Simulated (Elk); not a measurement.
Set up this calculation in Elk 11.2.3 (patched build), as the native input.

| Property | Result |
| --- | --- |
| Task | band structure |
| Functional | TB-mBJ |
| Potentials or basis | APW+lo |
| rgkmax | 8 |
| k mesh | 8 × 8 × 8 |
| Occupations | fermi-dirac, width 0.05 eV |
| Spin | no spin polarisation |
| Band path | G-X-W-K-G-L-U-W-L-K |
| tasks | [0, 21] |
| Muffin-tin radii | Ga 2.16, As 2.16 bohr |
| gmaxvr | 14 |
| lmaxapw | 9 |
| lmaxo | 8 |
| nrmtscf | 1.5 |
| nempty | 8 |
| epsengy | 1e-05 |
| maxscl | 120 |
| mixtype | 1 |
| beta0 | 0.15 |
| metagga | yes |

GaAs:

```
As Ga
1.0
     0.00000    2.82685    2.82685
     2.82685    0.00000    2.82685
     2.82685    2.82685    0.00000
As Ga
1 1
Direct
  0.75000 0.75000 0.75000
  0.00000 0.00000 0.00000
```

One way to write it, as run:

elk.in

```
tasks
  0
  21

xctype
  100 208 12

rgkmax
  8.0

gmaxvr
  14.0

lmaxapw
  9

lmaxo
  8

nrmtscf
  1.5

nempty
  8

epsengy
  1e-05

maxscl
  120

stype
  3

swidth
  0.001837466

mixtype
  1

beta0
  0.15

metagga
  .true.

plot1d
  10 80
  0.0 0.0 0.0
  0.5 0.0 0.5
  0.5 0.25 0.75
  0.375 0.375 0.75
  0.0 0.0 0.0
  0.5 0.5 0.5
  0.625 0.25 0.625
  0.5 0.25 0.75
  0.5 0.5 0.5
  0.375 0.375 0.75

sppath
  './'

avec
  0.00000000000 5.34197229540 5.34197229540
  5.34197229540 0.00000000000 5.34197229540
  5.34197229540 5.34197229540 0.00000000000

atoms
  2
  'As.in'
  1
  0.7500000000 0.7500000000 0.7500000000   0.000 0.000 0.000
  'Ga.in'
  1
  0.0000000000 0.0000000000 0.0000000000   0.000 0.000 0.000

ngridk
  8 8 8
```

As.in

```
 'As'                                       : spsymb
 'arsenic'                                  : spname
  -33.0000                                  : spzn
   136573.7220                              : spmass
  0.348155E-06    2.1600    44.7786    500    : rminsp, rmt, rmaxsp, nrmt
  12                                        : nstsp
   1   0   1   2.00000  T                   : nsp, lsp, ksp, occsp, spcore
   2   0   1   2.00000  T
   2   1   1   2.00000  T
   2   1   2   4.00000  T
   3   0   1   2.00000  T
   3   1   1   2.00000  T
   3   1   2   4.00000  T
   3   2   2   4.00000  F
   3   2   3   6.00000  F
   4   0   1   2.00000  F
   4   1   1   1.00000  F
   4   1   2   2.00000  F
   1                                        : apword
    0.1500   0  F                           : apwe0, apwdm, apwve
   0                                        : nlx
   5                                        : nlorb
   0   2                                    : lorbl, lorbord
    0.1500   0  F                           : lorbe0, lorbdm, lorbve
    0.1500   1  F
   1   2                                    : lorbl, lorbord
    0.1500   0  F                           : lorbe0, lorbdm, lorbve
    0.1500   1  F
   2   2                                    : lorbl, lorbord
    0.1500   0  F                           : lorbe0, lorbdm, lorbve
    0.1500   1  F
   2   2                                    : lorbl, lorbord
    0.1500   0  F                           : lorbe0, lorbdm, lorbve
   -1.4917   0  T
   0   2                                    : lorbl, lorbord
    0.1500   0  F                           : lorbe0, lorbdm, lorbve
   -0.5401   0  T
```

Ga.in

```
 'Ga'                                       : spsymb
 'gallium'                                  : spname
  -31.0000                                  : spzn
   127097.2539                              : spmass
  0.359211E-06    2.1600    55.5610    500    : rminsp, rmt, rmaxsp, nrmt
  11                                        : nstsp
   1   0   1   2.00000  T                   : nsp, lsp, ksp, occsp, spcore
   2   0   1   2.00000  T
   2   1   1   2.00000  T
   2   1   2   4.00000  T
   3   0   1   2.00000  T
   3   1   1   2.00000  T
   3   1   2   4.00000  T
   3   2   2   4.00000  F
   3   2   3   6.00000  F
   4   0   1   2.00000  F
   4   1   1   1.00000  F
   1                                        : apword
    0.1500   0  F                           : apwe0, apwdm, apwve
   0                                        : nlx
   4                                        : nlorb
   0   2                                    : lorbl, lorbord
    0.1500   0  F                           : lorbe0, lorbdm, lorbve
    0.1500   1  F
   1   2                                    : lorbl, lorbord
    0.1500   0  F                           : lorbe0, lorbdm, lorbve
    0.1500   1  F
   2   2                                    : lorbl, lorbord
    0.1500   0  F                           : lorbe0, lorbdm, lorbve
    0.1500   1  F
   2   2                                    : lorbl, lorbord
    0.1500   0  F                           : lorbe0, lorbdm, lorbve
   -0.7036   0  T
```

Potentials or basis: APW+lo.

The run is started by

```sh
$ OMP_NUM_THREADS=2 elk
```

Results of the run:

The band gap on the k mesh is 1.70 eV, direct and the band gap along the path is 1.70 eV, direct.

Caveat: this is a model potential without an energy functional, so only levels have meaning; some core charge leaks from the spheres.

It took 120 s on 2 threads of Arm Neoverse V2 (shared host), peak memory 0.16 GiB.
